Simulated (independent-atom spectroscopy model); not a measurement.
## Simulated characterisation of ReI₃

Density 5.865 g/cm³ (from a DFT-relaxed cell); formula mass 567 g/mol; mass fractions Re 32.8 %, I 67.2 %.

**Photoelectron survey.** Peak areas are calculated for a homogeneous solid (computed cross sections, dipole angular factors, TPP-2M paths, tabulated binding energies of the elements, no chemical shifts). The TPP-2M gap parameter is set to 0, which shortens the paths if the solid is an insulator. At this photon energy non-dipole terms are ignored and TPP-2M is extrapolated. Listed are full shells bound by more than 14 eV, with kinetic energy above 150 eV and area above 1 % of the strongest (a doublet is listed only if both partners pass the cuts on binding and kinetic energy, and then whole if its stronger partner passes 1 %); Auger lines and the 2s levels of N, O and F are left out, and shallow levels are bands in real solids.

Conditions: photon energy 2984.3 eV, 54.7° between source and analyser.

Peaks as binding energy (eV) (assignment, relative intensity): 34.6 (Re 5p3/2, 3.9), 40.5 (Re 4f7/2, 8.4), 42.9 (Re 4f5/2, 6.7), 45.6 (Re 5p1/2, 2.0), 48.9 (I 4d5/2, 15.6), 50.6 (I 4d3/2, 11.0), 83.0 (Re 5s, 1.9), 123.0 (I 4p, 37.0), 186.0 (I 4s, 12.0), 260.5 (Re 4d5/2, 31.1), 273.9 (Re 4d3/2, 22.3), 446.8 (Re 4p3/2, 22.3), 518.7 (Re 4p1/2, 10.5), 619.3 (I 3d5/2, 91.9), 625.4 (Re 4s, 8.2), 630.8 (I 3d3/2, 64.6), 875.0 (I 3p3/2, 99.3), 931.0 (I 3p1/2, 50.8), 1072.0 (I 3s, 38.3), 1883.0 (Re 3d5/2, 100.0), 1949.0 (Re 3d3/2, 67.9), 2367.0 (Re 3p3/2, 30.4), 2682.0 (Re 3p1/2, 7.9).

**Core-loss edges.** Simulated for a thin specimen: atoms × partial cross section (first Born approximation, Dirac-Hartree-Slater continuum), single scattering, no white lines or giant resonances. Listed are K, p, d and f edges from 35 to 3200 eV; where a pair is split by more than 0.35 of the window only the lower edge is given, and overlap of windows is ignored.

Conditions: 200 keV beam, collection semi-angle 50 mrad, window 100 eV.

```csv
edge (eV),assignment,relative intensity,cross section (b)
40,"Re N6,7",4.4,81400
49,"I N4,5",100.0,613000
123,"I N2,3",4.1,25100
260,"Re N4,5",0.31,5720
447,Re N3,0.081,1490
619,"I M4,5",2.1,13100
875,I M3,0.17,1040
1883,Re M5,0.023,428
```

**Photon attenuation.** Calculated by the mixture rule from the Elam, Ravel and Sieber tables (narrow beam).

```
hν (keV)  μ/ρ (cm²/g)  half-value layer (mm)  photo (%)  coherent (%)  incoherent (%)
    4.05        551.5                0.00214       98.8           1.2             0.0
       5        755.3                0.00156       99.2           0.8             0.0
   8.048        250.6                0.00472       98.3           1.6             0.0
    9.51        162.3                0.00728       97.8           2.2             0.0
      13        121.8                0.00970       97.8           2.1             0.1
      50        10.31                  0.115       94.9           4.1             1.0
     200       0.5127                   2.31       73.9           7.5            18.6
     300       0.2286                   5.17       54.9           7.9            37.1
     356       0.1732                   6.82       46.1           7.6            46.3
   661.7      0.08446                   14.0       20.7           4.7            74.6
```

**X-ray optical constants.** With n = 1 − δ + iβ, δ and β are computed by summing Henke factors over the formula unit; they are rough near edges. The attenuation length counts photoabsorption alone, and no critical angle is given where β exceeds 0.3 δ.

```csv
hν (eV),δ,β,attenuation length (μm),critical angle (°)
91.84,1.749e-02,5.020e-02,0.0214,–
221,6.210e-03,2.517e-03,0.177,–
1253.6,4.879e-04,2.201e-04,0.358,–
1740,2.590e-04,7.592e-05,0.747,1.30
6403.8,2.357e-05,4.075e-06,3.78,0.393
6930.3,2.031e-05,3.067e-06,4.64,0.365
7830,1.601e-05,1.970e-06,6.40,0.324
9890,9.964e-06,8.382e-07,11.9,0.256
11400,7.500e-06,6.705e-07,12.9,0.222
```

The total electron density is 1.46 per Å³.
